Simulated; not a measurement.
**Na$_{2}$Ga$_{2}$GeS$_{6}$: the gap from level to level**

A database entry relaxed whole under r2SCAN at zero pressure (Fdd2, No. 43):

```xyz
22
Lattice="0.0000 11.3367 3.6618 6.2992 0.0000 3.6618 6.2992 11.3367 0.0000" Properties=species:S:1:pos:R:3 pbc="T T T"
Na    8.4038   12.3643    6.1521
Na   10.4938   21.6457    6.1521
Na    7.3442    6.6960    4.3212
Na    5.2542   15.9773    4.3212
Ga    8.0722   14.3498    2.2088
Ga    4.5261    8.3235    2.2088
Ga    7.6757   20.0181    4.0397
Ga   11.2218   13.9918    4.0397
Ge    6.2992   11.3367    2.4623
Ge    9.4488   17.0050    4.2932
S     6.9307   13.0367    3.7277
S     5.6677    9.6366    3.7277
S     8.8173   18.7050    5.5587
S    10.0803   15.3050    5.5587
S     7.1073    3.1454    3.8145
S     5.4911   19.5280    3.8145
S     2.3415    8.8137    1.9836
S     3.9577    2.5230    1.9836
S     7.6982   16.4729    3.0274
S     4.9001    6.2004    3.0274
S     8.0497   22.1412    4.8584
S    10.8478   11.8688    4.8584
```

Its volume is 23.77 Å³ an atom, +2.0 % against the entry's 23.31, a measured cell (2016, 293 K).

Single points on this cell with plane-wave PAW DFT (r2SCAN 500 eV, hybrids 420 eV; fermi-dirac occupations of width 0.020 eV; no moments): r2SCAN on a 4×4×4 Γ-centred mesh; HSE06 on a 2×2×2 Γ-centred mesh; PBE0 on a 2×2×2 Γ-centred mesh.

**Question.** What does each level give for gap and charges?

**Answer.** The runs give:

```
 level  gap (eV), or kind  pressure (GPa)  Bader charge of Na (e)  Bader charge of Ga (e)  Bader charge of Ge (e)  Bader charge of S (e)
r2SCAN               3.25             0.0                   +0.88                   +1.32                   +1.46                  -0.98
 HSE06               3.86             0.3                   +0.87                   +1.35                   +1.49                  -0.99
  PBE0               4.57             0.1                   +0.88                   +1.35                   +1.50                  -0.99
```

Under r2SCAN the gap is 3.25 eV, over mesh and band path. HSE06 moves it by +0.61 eV and PBE0 by +1.32 eV; PBE0 keeps its exact exchange at long range, which widens the gap over HSE06's by 0.70 eV on their common mesh. The charge on Ge goes from +1.46 to +1.49 e under HSE06.

Caveats: the relaxation kept the start's symmetry; HSE06 is read on its mesh and at the zone's corners, PBE0 on its mesh alone; hybrid pressures are good to a few tenths of a GPa; pressure is positive in compression.

Cost: 4 timed runs behind this (inputs of 22 atoms) needed 4.5 to 11 min of wall time each, on 6 threads of Intel Xeon Platinum 8259CL (Skylake/Cascade Lake). Launch command: `dft run input.yaml --threads 6 --pin off --max-ram 14336MiB --backend cpu --events-out ev --progress --plain --runs-dir out`. The hosts were shared, and the program was a development build.
